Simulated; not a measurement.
## How fast does H move in SiS2?

Computed with an electronic-structure code, DFT PBE, scalar-relativistic, plane waves, PAW. Run with 420 eV cutoff, 2×2×2 k-mesh, shifted by half a step, Gaussian smearing of 0.02 eV, no spin polarisation.

Host crystal, relaxed:

```
Si S
1.0
    -2.82232    2.82232    4.36416
     2.82232   -2.82232    4.36416
     2.82232    2.82232   -4.36416
Si S
2 4
Direct
  0.00000 0.00000 0.00000
  0.75000 0.25000 0.50000
  0.37500 0.33904 0.46404
  0.66096 0.12500 0.03596
  0.87500 0.91096 0.53596
  0.08904 0.62500 0.96404
```

In a supercell of 24 host sites with charge -1, interstitial H hops to an equivalent place, moving 0.95 Å. Climbing-image nudged elastic band at fixed cell; the order of the saddle wasn't checked, and the small cell leaves errors of about a tenth of an eV. Zero-point motion and tunnelling, which matter for H, are left out.

```tsv
image	path (Å)	E − E(0) (eV)
0	0.00	0.000
1	0.55	0.091
2	1.11	0.182
3	1.66	0.091
4	2.22	0.000
```

What are the barriers forward and back, and what attempt frequency does the shape suggest?

Forward 0.18 eV, back 0.18 eV, the ends being level. For a sinusoidal profile E_b sin²(πx/l), with the H atom alone moving, ν = (1/l)√(E_b/2m) = 3.1×10¹³ s⁻¹, within an order of magnitude of the customary 10¹³ s⁻¹; a true prefactor needs the vibrations at the minimum and at the saddle.

With ν = 10¹³ s⁻¹, give the forward jump rate along this one path, the wait 1/k for that jump, the diffusivity D ≈ l²k and the distance √(Dt) covered in an hour at 300, 600 and 1000 K, taking the host as solid throughout.

k = ν exp(−E_b/k_BT):
```csv
T (K),k (1/s),wait (s),D (cm²/s),√(Dt) in 1 h (nm)
300,8.7×10⁹,1.2×10⁻¹⁰,7.8×10⁻⁷,5.3×10⁵
600,2.9×10¹¹,3.4×10⁻¹²,2.6×10⁻⁵,3.1×10⁶
1000,1.2×10¹²,8.3×10⁻¹³,1.1×10⁻⁴,6.2×10⁶
```

D = l²k holds for six equivalent jumps in three dimensions (z l²k/6) and is a scale otherwise. Long-range transport needs a connected net of such jumps, and traps slow it. D is that of an interstitial already there. An error of 0.1 eV in the barrier changes k by a factor of 48 at 300 K and 3.2 at 1000 K.

Cost: 1 run of about 6.5 core-minutes, on Intel Xeon Platinum 8259CL (Skylake/Cascade Lake) (shared hosts).